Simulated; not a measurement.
Working through a comparison of functionals at one structure of NbAgO3, space group Pm-3m

Program: an electronic-structure code, Python API.

Interactive session:
```pycon
>>> import dft
>>> from tabulate import tabulate
>>> cell = (
...     dft.Lattice.from_parameters(4.023986, 4.023986, 4.023986, alpha=90.0, beta=90.0, gamma=90.0)
...     .atom("Nb", (0.0, 0.0, 0.0))
...     .atom("Ag", (0.5, 0.5, 0.5))
...     .atom("O", (0.5, 0.0, 0.0))
...     .atom("O", (0.0, 0.5, 0.0))
...     .atom("O", (0.0, 0.0, 0.5))
... )
>>> [site.symbol for site in cell.resolved().sites]
['Nb', 'Ag', 'O', 'O', 'O']
>>> base = (
...     cell.calculation()
...     .basis(19 * dft.Ha)
...     .kpoints(4)
...     .occupations("fixed")
...     .stress()
...     .band_table()
... )
>>> rows = []
>>> for value in ["pbesol", "lda", "blyp"]:
...     report = base.functional(value).run().report
...     rows.append((value, report["free_energy_ev"] / len(report["lattice"]["sites"]), report["n_iterations"], sum(report["stress_gpa"][i][i] for i in range(3)) / 3, report["gap_by_band_count_ev"], report["n_kpoints"]))
...

>>> print(tabulate(rows, headers=["functional", "F/atom (eV)", "iterations", "P (GPa)", "gap by band count (eV)", "k-points"], floatfmt=".4f", tablefmt="plain"))
functional      F/atom (eV)    iterations    P (GPa)    gap by band count (eV)    k-points
pbesol           -2740.3241             7   -10.2615                    1.3089          10
lda              -2713.5574             7   -15.0062                    1.2918          10
blyp             -2776.2523             7     1.0548                    1.4270          10
```

From lowest to highest: LDA (-15.0 GPa), PBEsol (-10.3 GPa) and BLYP (1.1 GPa). At a fixed cell a lower pressure usually means a smaller equilibrium volume, so LDA prefers the smallest cell and BLYP the largest. Gaps by band count in the reports: PBEsol 1.31 eV, LDA 1.29 eV and BLYP 1.43 eV (Kohn-Sham values on this mesh, as a rule under measured gaps).

Caveats:
- The run is spin-unpolarised.
- Semilocal gaps usually lie well under measured ones.
- Pressure is positive in compression.
- The structure comes from a database of computed cells and needn't be a stable or known phase.
- Levels are Kohn-Sham eigenvalues on this mesh, without spin-orbit coupling.
- Total energies of different functionals can't be compared; pressures, moments and gaps at this one structure can.
- Run time: 5.5 s on 1 thread of Intel(R) Xeon(R) 6975P-C (Granite Rapids), with other jobs on the host, peak memory 0.42 GiB.

(Lines on the test bed's own set-up are left out of the output.)
